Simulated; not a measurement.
A 2-atom cell of RbCl started from a crystallographic database, relaxed with r2SCAN in a plane-wave code. Space group Fm-3m (No. 225), cubic; a = 6.611 Å in the conventional setting, 36.12 Å³ an atom. Around Rb lie 6 Cl at 3.31 Å; around Cl lie 6 Rb at 3.31 Å.

The axes x, y and z are those of this cell:
```
Rb Cl
1.0
     0.00000    3.30573    3.30573
     3.30573    0.00000    3.30573
     3.30573    3.30573    0.00000
Rb Cl
1 1
Cartesian
  0.0000 0.0000 0.0000
  3.3057 3.3057 3.3057
```

Unstrained: With PBE the gap is 4.957 eV and direct, at Γ. r2SCAN gives a direct gap of 5.556 eV at Γ. With HSE06 the gap is 6.250 eV and direct, at Γ. Meshes: PBE 6×6×6, r2SCAN 6×6×6, HSE06 4×4×4. Strains are changes of length per length, and xy shears are angles. After each strain the atoms were relaxed again with r2SCAN within the symmetry that the strain leaves, so tilts or polar shifts that break it weren't tested; points keep the names that they have in the unstrained zone. No spin polarisation and no zero-point or thermal motion.

**Question.** Estimate what uniaxial +5.42 % along z, other directions held does to the gap.

**Answer.** PBE: the gap goes from 4.957 to 4.773 eV (-0.184 eV); with r2SCAN the top three valence levels at Γ, degenerate before, become 2+1 from the top over 46 meV. r2SCAN: the gap goes from 5.556 to 5.369 eV (-0.187 eV). HSE06: the gap goes from 6.250 to 6.054 eV (-0.196 eV). The r2SCAN energy rises by 10.1 meV an atom.

**Question.** Apply xy shear, engineering strain (angle) +3.47 %. How far does the gap move, against the unstrained cell?

**Answer.** PBE: the gap goes from 4.957 to 4.930 eV (-0.027 eV); with r2SCAN the top three valence levels at Γ, degenerate before, become 1+1+1 from the top over 45 meV. r2SCAN: the gap goes from 5.556 to 5.530 eV (-0.026 eV). HSE06: the gap goes from 6.250 to 6.223 eV (-0.027 eV). The r2SCAN energy rises by 0.6 meV an atom.

The meshes of the hybrids are coarse, so their gaps aren't converged to the digits shown.

The splittings at Γ are without spin-orbit coupling, which regroups them where it is of like size or larger.

Wall time of the runs with 2 atoms in the input: PBE single point (3 runs), 0.51 to 0.89 s each; r2SCAN single point (3 runs), 1.1 to 2.1 s each; HSE06 single point (3 runs), 9 to 12 s each. They ran on 4 threads of Arm Neoverse V2 or Intel Xeon 6975P-C (Granite Rapids). Launch command: `dft run input.yaml --threads 4 --pin off --max-ram 5529MiB --backend cpu --events-out ev --progress --plain --runs-dir out`. The times give a sense of scale, and aren't a controlled comparison. The hosts were shared, and the program was a development build.
